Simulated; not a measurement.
A crystal relaxed with r2SCAN has space group R-3m:H (No. 166) and a = 6.523 Å, c = 6.297 Å.

```tsv
atom	site	x	y	z
Xx	3b	0.0000	0.0000	0.5000
Al	3a	0.0000	0.0000	0.0000
H	18h	0.4318	0.2159	0.5075
```

r2SCAN gives an indirect gap of 2.95 eV, from L to Γ; the least direct gap is 3.52 eV at Γ–F (0.70 of the way from Γ). HSE06 gives an indirect gap of 3.36 eV, from L to Γ; the least direct gap is 4.05 eV at Γ–F (0.70 of the way from Γ). Meshes: r2SCAN 6×6×6, HSE06 4×4×4. r2SCAN's ε∞ is 5.5 along x and y, 5.6 along z.

Problem. Which element is Xx?
A. Y
B. Sc
C. La
D. Lu

Solution. C. Xx is La: LaAlH6 (R-3m) from a database of computed structures. La has 12 H at 2.44 Å; Al has 6 H at 1.72 Å; H has 1 Al at 1.72 Å and 2 La at 2.44 Å.

The values are computed, spin-unpolarised, and not measurements.

The runs are scalar-relativistic, without spin-orbit coupling.

The meshes of the hybrids are coarse, so their gaps aren't converged to the digits shown.

Timing: 7 timed runs behind this (inputs of 8 atoms) needed 0.54 to 14 s of wall time each (median 3.9 s), on 4 threads of AMD EPYC 9R45 (Zen 5). Among them: r2SCAN single point, 0.96 s; HSE06 single point, 14 s. Each time covers all that its run computed. The hosts were shared, and the program was a development build.
